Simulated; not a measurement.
**A vibration from a frozen displacement in InP**

These are results of an electronic-structure code, DFT PBE, scalar-relativistic, plane waves, PAW, not measurements. The runs took a 420 eV cutoff, a Γ-centred 6×6×6 mesh and Gaussian smearing (0.05 eV). No spin polarisation. Energies are free energies at this smearing, counted from the undisturbed cell; pressure is positive in compression.

Zero of the scan (as given, not relaxed at this level; it stands at 3.3 GPa):

```xyz
8
Lattice="5.8610 0.0000 0.0000 0.0000 -5.8610 0.0000 0.0000 0.0000 -5.8610" Properties=species:S:1:pos:R:3 pbc="T T T"
In    0.0000   -2.9305   -2.9305
In    2.9305    0.0000   -2.9305
In    2.9305   -2.9305    0.0000
In    0.0000    0.0000    0.0000
P     4.3957   -4.3957   -4.3957
P     1.4652   -1.4652   -4.3957
P     1.4652   -4.3957   -1.4652
P     4.3957   -1.4652   -1.4652
```

Atom 1 (In) is moved by x along the Cartesian unit vector (0.707, -0.707, 0.000); the cell and all other atoms stay fixed. The cell's volume is 201.33 Å³; the moved atoms weigh 114.818 u together and the others 468.349 u. Some rows repeat others by symmetry and weren't run.

```
  x (Å)  ΔE (meV/cell) total force on the moved atoms along the move (eV/Å) pressure (GPa)
-0.6000        1906.10                                                7.1373          6.3172
-0.5250        1416.55                                                5.9363          5.5741
-0.4500        1012.80                                                4.8485          4.9509
-0.3750         686.64                                                3.8660          4.4400
-0.3000         430.59                                                2.9762          4.0340
-0.2250         238.30                                                2.1630          3.7265
-0.1500         104.66                                                1.4088          3.5115
-0.0750          25.98                                                0.6944          3.3843
 0.0000           0.00                                                0.0000          3.3423
 0.0750          25.98                                               -0.6944          3.3843
 0.1500         104.66                                               -1.4088          3.5115
 0.2250         238.30                                               -2.1630          3.7265
 0.3000         430.59                                               -2.9762          4.0340
 0.3750         686.64                                               -3.8660          4.4400
 0.4500        1012.80                                               -4.8485          4.9509
 0.5250        1416.55                                               -5.9363          5.5741
 0.6000        1906.10                                               -7.1373          6.3172
```

Question: What frequency belongs to this motion?

Answer: The force constant is k = −dF/dx = 9.258 eV/Å², from the parabola through x = -0.0750, 0 and 0.0750. In every cell the moved atoms swing against the rest, so the mass is μ = m₁m₂/(m₁ + m₂) = 92.212 u, and ν̃ = 521.5 cm⁻¹ × √(|k|/μ) = 165 cm⁻¹, at this cell's pressure of 3.3 GPa. The pattern needn't be a normal mode: ν̃² is then a weighted mean of the squared nonzero frequencies at the zone centre of this cell, taken without macroscopic field, so it lies between the lowest and the highest of them.

Question: How far does the harmonic law reach?

Answer: At x = -0.600 Å, kx²/2 = 1666.51 meV against the computed 1906.10 meV (+14.4 %): the well stiffens in this direction at large amplitude.

Question: The pressure changes with x². What does that say about the frequency under compression?

Answer: With E = k(V)x²/2, k ∝ V^(−2γ) and x scaling with the cell as V^(1/3), P − P0 = −∂E/∂V = (2γ − 2/3) ΔE/V. At x = 0.1500 Å, V(P − P0) = 201.33 × 0.16919 / 160.2 eV = 212.61 meV and ΔE = 104.66 meV, so γ = 1/3 + V(P − P0)/(2ΔE) = 1.35. This is the Grüneisen parameter of the motion under uniform scaling of the cell: shrinking the cell evenly by 1 % in volume raises the frequency by about 1.35 %.

The indium site sits in a stiff, symmetric well, with no sign of an off-centre instability along this path. The move shortens one In–P bond and stretches another, while the remaining two bonds are at first only bent. Symmetry removes the odd terms, so the softening of the stretched bond and the stiffening of the compressed one cancel to leading order. What remains at large amplitude is the steep short-range repulsion, which accounts for the hardening.

The value of 165 cm⁻¹ lies well below the zone-centre optical phonon of InP, as it should. Moving one indium atom among fixed ones mixes that mode with zone-boundary vibrations folded into the cubic cell, and the heavy cation weights the acoustic branches strongly. The positive Grüneisen parameter suggests that bond stretching dominates the volume response. It doesn't rule out negative values for individual transverse acoustic modes, which are common in tetrahedral semiconductors, so the sign of the low-temperature thermal expansion can't be inferred from it.

Timing: 9 of the runs behind this (PBE single point; inputs of 8 atoms) needed 2.6 to 9 s of wall time each (median 7 s), on 2 threads of AMD EPYC 9R45 (Zen 5). Launch command: `dft run input.yaml --threads 2 --pin off --max-ram 5120MiB --backend cpu --events-out ev --progress --plain --runs-dir out`. The hosts were shared with other jobs. The program was a development build.
